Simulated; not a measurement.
# BaZrO3: N on an O site

The calculation used an electronic-structure code, DFT PBE, scalar-relativistic, plane waves, PAW. Settings: 420 eV cutoff, 2×2×2 k-mesh, shifted by half a step, Gaussian smearing of 0.01 eV, collinear spin.

Host crystal, relaxed:

```
Ba Zr O
1.0
     4.22681    0.00000    0.00000
     0.00000    4.22681    0.00000
     0.00000    0.00000    4.22681
Ba Zr O
1 1 3
Direct
  0.00000 0.00000 0.00000
  0.50000 0.50000 0.50000
  0.50000 0.00000 0.50000
  0.50000 0.50000 0.00000
  0.00000 0.50000 0.50000
```

Supercell of 40 atoms, rows in host cell vectors: 2 0 0; 0 0 -2; 0 2 0. Atoms relax at the host's cell, keeping the symmetry that the supercell leaves at the site. The cell is small, so energies carry finite-size errors of tenths of an eV. The host's Kohn–Sham gap is 3.18 eV. Atoms are taken from and returned to the elements' standard states.

Spin-orbit coupling is left out, which matters for the bands and energies of heavy elements.

Defect: N on an O site at (0.500, 0.000, 0.500) of the host cell.

Task: What is the formation energy of the neutral defect?

Result: 5.64 eV.

Task: Does the neutral defect carry a moment, and how do its surroundings relax?

Result: It changes the cell's moment by 1.00 μB. The nearest neighbours before are 2 Zr at 2.11 Å; after relaxation the atoms near the site are 2 Zr at 2.14 Å, 4 Ba at 2.99 Å; the largest move is 0.03 Å.

Cost: 6 of the runs behind this took 3.5 to 39 s of wall time each (median 8.3 s), on 1 to 4 threads of Arm Neoverse V1 or Intel Xeon Platinum 8259CL (Skylake/Cascade Lake), where recorded. Of these: PBE single point, 5.3 s on 4 threads; PBE relaxation, 36 s on 4 threads. Each time covers all that its run computed. Some machines were shared with other jobs. The program was a development build.
